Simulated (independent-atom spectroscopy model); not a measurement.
## Microprobe k-ratios of Al₂HgSe₄

Material: Al₂HgSe₄, density 5.414 g/cm³ (from a cell in the Crystallography Open Database). k-ratios are calculated against notional pure-element standards by Monte Carlo with 8000 tracks; absorption is included, secondary fluorescence is not, and H to Be give no line.

Beam 15 keV at normal incidence, take-off angle 40°.

| line | mass share (%) | k-ratio | k / mass fraction | escaping fraction | mean depth (nm) |
| --- | --- | --- | --- | --- | --- |
| Al Kα | 9.5 | 0.0548 | 0.58 | 0.42 | 340 |
| Hg Mα | 35.2 | 0.253 | 0.72 | 0.63 | 320 |
| Se Lα | 55.4 | 0.509 | 0.92 | 0.67 | 340 |

Run: 0.60 s of CPU time on 1 thread of Intel(R) Xeon(R) Processor @ 2.60GHz (shared host), peak memory 0.87 GiB. The time includes the standards where they had not yet been cached.
